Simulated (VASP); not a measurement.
Wanted: the native input for a VASP 6.6.1 run.

| Item | Value |
| --- | --- |
| Task | single point |
| Functional | PBEsol |
| Potentials or basis | VASP PAW PBE potentials, release 64 (Ag, Pt) |
| Cutoff | 520 eV |
| k mesh | 21 × 21 × 12 |
| Occupations | gaussian, width 0.15 eV |
| Spin | no spin polarisation |
| Dipole correction | no |
| Further INCAR settings | ALGO = Fast; EDIFF = 1e-07; NBANDS = 18 |

The structure of AgPt lies in POSCAR:

```
AgPt
1.0
    2.7830468050      0.0000000000      0.0000000000
   -1.3915234025      2.4101892331      0.0000000000
    0.0000000000      0.0000000000      4.7951066800
Ag Pt
1 1
Direct
    0.0000000000      0.0000000000      0.5000000000
    0.6666666667      0.3333333333      0.0000000000
```

The cell comes from a database or a generator and needn't be the stable form of this composition.

One way to write it, as run:

INCAR

```
SYSTEM = AgPt
PREC = Accurate
ENCUT = 520
EDIFF = 1E-7
ISMEAR = 0
SIGMA = 0.15
LREAL = .FALSE.
LASPH = .TRUE.
NELM = 100
ALGO = Fast
ISIF = 2
LWAVE = .FALSE.
LCHARG = .FALSE.
GGA = PS
NBANDS = 18
```

KPOINTS

```
Automatic mesh
0
G
  21 21 12
  0 0 0
```

Potentials or basis: VASP PAW PBE potentials, release 64 (Ag, Pt).

The run is started by

```console
$ cat potpaw_PBE.64/Ag/POTCAR potpaw_PBE.64/Pt/POTCAR > POTCAR
$ mpirun -np 1 vasp_std > vasp.out
```

Results of the run:

The pressure is -5.1 GPa. The band gap on the k mesh is none (metal or under the smearing width).

Caveat: the PAW data sets were made with another functional, which shifts forces and pressure a little.

It took 110 s on 1 thread of Intel(R) Xeon(R) Platinum 8488C (Sapphire Rapids), on a shared host, peak memory 0.32 GiB.
